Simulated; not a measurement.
A plane-wave DFT run (scalar-relativistic PAW potentials unless the input names others): input and command.

```yaml
crystal:
  lattice:
    - [0.0, 2.284511976, 2.284511976]
    - [2.284511976, 0.0, 2.284511976]
    - [2.284511976, 2.284511976, 0.0]
  atoms:
    - { symbol: Be, position: [0.25, 0.25, 0.25] }
    - { symbol: Be, position: [0.75, 0.75, 0.75] }
    - { symbol: B, position: [0.0, 0.0, 0.0] }
basis:
  ecutwfc: 420
kpoints:
  mp_grid: { grid: [16, 16, 16], shift: [0.5, 0.5, 0.5] }
hamiltonian:
  xc: lda
scf:
  occupations: { method: gaussian, width: 0.1 }
output:
  forces: true
  eigenvalues: true
  stress: true
```

```bash
dft run input.yaml --threads 1 --pin off --max-ram 2560MiB --backend cpu --events-out ev --progress --plain --runs-dir out
```

Abridged log:
```
Warning: crystal.symmetry: narrowed to the stabiliser of the k-point mesh — unitary ops 48 → 12; excluded 36 operations that carry a point of the 16×16×16 mesh (shift [0.5, 0.5, 0.5]) off the mesh (the run samples exactly the mesh kpoints.mp_grid names, as under crystal.symmetry.detect: false, and its converged state has the mesh's symmetry, not the crystal's; ε∞, the Born charges and the force constants of a linear response (`dielectric:` by the response, `phonons.method: dfpt`) are averaged over those of the crystal's operations that the state keeps within a tolerance, where `mesh_tensors`,  ...
Basis set: ecut = 420 eV, 459 PW (Γ)
Bands: 8, of which v1, the nominal top of the filled ones, is band 4 counted from 1 (3 counted from 0)
Symmetry: 12 space group operations
k-points: 408 of 4096
SCF iter   1: F=—  HF=-326.091418 eV  |F-HF|=—  |Δ(HF+E_count)|=         —  Δρ=3.13e-3  dr2=2.22e-3  ethr=1.77e-3  ⟨swp⟩=5.0  Hψ=25255  notcnv=0
SCF iter   2: F=—  HF=-326.090664 eV  |F-HF|=—  |Δ(HF+E_count)|=   7.53e-4  Δρ=1.28e-3  dr2=1.99e-4  ethr=3.17e-5  ⟨swp⟩=1.0  Hψ=6533  notcnv=0  defer=1
SCF iter   3: F=—  HF=-326.090581 eV  |F-HF|=—  |Δ(HF+E_count)|=   8.34e-5  Δρ=3.76e-4  dr2=1.85e-5  ethr=2.85e-6  ⟨swp⟩=1.0  Hψ=3138  notcnv=0  defer=1
SCF iter   4: F=—  HF=-326.090572 eV  |F-HF|=—  |Δ(HF+E_count)|=   8.40e-6  Δρ=6.71e-6  dr2=5.21e-9  ethr=2.65e-7  ⟨swp⟩=1.0  Hψ=3138  notcnv=0  defer=1
SCF iter   5: F=-326.090572 eV  HF=-326.090572 eV  |F-HF|=2.31e-10  |Δ(HF+E_count)|=   2.87e-9  Δρ=1.78e-6  dr2=3.10e-10  ethr=7.44e-11  ⟨swp⟩=2.1  Hψ=4640  notcnv=0  defer=1
SCF iter   6: F=-326.090572 eV  HF=-326.090572 eV  |F-HF|=1.76e-12  |Δ(HF+E_count)|=  1.70e-10  Δρ=1.56e-7  dr2=3.88e-12  ethr=4.44e-12  ⟨swp⟩=1.7  Hψ=10710  notcnv=0
SCF 1 converged in 6 iterations: F = -326.090572 eV  dr2 = 3.88e-12
SCF converged after 6 iterations
Free energy (F): -326.090572 eV
Harris-Foulkes:  -326.090572 eV  (|F-HF|=1.76e-12)
Internal energy: -326.087183 eV  (E = F + TS)
E sigma→0 (E₀):  -326.088878 eV
Entropy (-TS):   -0.003389 eV (-1.130 meV/atom)
Fermi energy:    6.667798 eV
--- Forces (eV/Å), atoms counted from 1 ---
  atom   1  Be     0.00791257     0.00791257     0.00791257
  atom   2  Be    -0.00791257    -0.00791257    -0.00791257
  atom   3  B      0.00000000     0.00000000     0.00000000
--- Stress (GPa, compression-positive) ---
       -6.032219      -0.025061      -0.025061
       -0.025061      -6.032219      -0.025061
       -0.025061      -0.025061      -6.032219
  P = ⅓ Tr σ = -6.0322 GPa (-60.322 kbar)
```

Apart from outputs and empty bands, the input differs from a reference run on usual settings in kpoints.mp_grid.shift: not typed → [0.5, 0.5, 0.5]. The reference, at the same geometry (not necessarily relaxed), gave pressure -6.02 GPa, largest force 0.000 eV/Å, no gap on the mesh. This run converged in 6 SCF iterations (reference: 6) with an energy at zero smearing 0.43 meV/atom below the reference's, pressure -6.03 GPa, largest force 0.014 eV/Å, no gap on the mesh.

The run took 4.7 s on 1 thread of Arm Neoverse V1, with other jobs on the host, peak memory 0.35 GiB.